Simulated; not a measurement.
Structure relaxation of Al2HgSe4

Level of theory: DFT PBEsol, scalar-relativistic, plane waves, PAW. Cutoff 420 eV, Γ-centred k mesh, Gaussian smearing, no spin polarisation in the final step.

A relaxed cell is given with its space group left out.

```
Al Hg Se
1.0
     0.00000    5.41952    5.41952
     5.41952    0.00000    5.41952
     5.41952    5.41952    0.00000
Al Hg Se
4 2 8
Direct
  0.62500 0.12500 0.12500
  0.12500 0.62500 0.12500
  0.12500 0.12500 0.62500
  0.12500 0.12500 0.12500
  0.75000 0.75000 0.75000
  0.50000 0.50000 0.50000
  0.33285 0.88905 0.88905
  0.88905 0.33285 0.88905
  0.88905 0.88905 0.33285
  0.88905 0.88905 0.88905
  0.91715 0.36095 0.36095
  0.36095 0.91715 0.36095
  0.36095 0.36095 0.91715
  0.36095 0.36095 0.36095
```

Formation energies are uncorrected and refer to the elements' standard structures at the same level.

(1) What space group does it have?

(2) How far does it lie from the elements in energy?

(3) Is it a metal?

## Answers

(1) Fd-3m (No. 227). Conventional cell: a = 10.839 Å. Around Al lie 6 Se at 2.57 Å; around Hg lie 4 Se at 2.61 Å; around Se lie 3 Al at 2.57 Å and 1 Hg at 2.61 Å.

(2) -0.672 eV/atom.

(3) No, the gap on the 6×6×6 mesh is 0.49 eV.

The final run used a 6×6×6 mesh on its 14-atom cell and 0.02 eV smearing. Spin–orbit coupling is left out.

Cost: 2 runs of about 3.7 core-minutes in all, on Arm Neoverse V1 (shared hosts).